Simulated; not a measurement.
SrFe2As2:

```
Sr As Fe
1.0
     0.00000    2.78915    6.14825
     2.75875    0.00000    6.14825
     2.75875    2.78915    0.00000
Sr As Fe
1 2 2
Direct
  0.00000 0.00000 0.00000
  0.63880 0.63880 0.36120
  0.36120 0.36120 0.63880
  0.25000 0.25000 0.25000
  0.75000 0.75000 0.75000
```

Base run:

```yaml
Program: an electronic-structure code
Functional: r2SCAN
Potentials_or_basis: built-in PAW
Cutoff: "500 eV (not typed: the program's choice for these potentials)"
k_mesh: 7 × 7 × 7
Occupations: fermi-dirac, width 0.05 eV
Spin: collinear spin, ferromagnetic start
Starting_moments: "[0.0, 0.0, 0.0, 3.0, 3.0] μB"
```

Its results: band gap on the k mesh none (metal or under the smearing width); pressure 3.0 GPa; net moment 5.49 μB per cell; site moments Sr +0.02; As -0.03; Fe +2.69 μB; largest force 0.844 eV/Å.

Problem. The run is repeated on the same cell with these changes: functional from r2SCAN to BLYP; cutoff from 500 eV (not typed: the program's choice for these potentials) to 420 eV (not typed: the program's choice for these potentials). What comes out?

Solution. Band gap on the k mesh none (metal or under the smearing width); pressure 3.5 GPa; net moment 0.00 μB per cell; site moments Sr +0.00; As -0.00; Fe +1.65, -1.65 μB; largest force 0.594 eV/Å.

Caveats: the PAW data sets come from PBE, with cores solved anew for the run's functional, which leaves a small shift of forces and pressure; the magnetic or orbital state may not be the lowest (some runs); only a ferromagnetic start was run, and an antiferromagnetic order may lie lower in energy (some runs); the starting moments weren't kept (some runs).

Wall-clock times with 5 atoms in the input: r2SCAN band structure, 37 s; BLYP band structure, 88 s. They ran on 2 threads of AMD EPYC 9R45 (Zen 5). Launch command: `dft run input.yaml --threads 2 --pin off --max-ram 5632MiB --backend cpu --events-out ev --progress --plain --runs-dir out`. Each time covers all that its run computed. The hosts were shared, so the times are rough. The program was a development build.
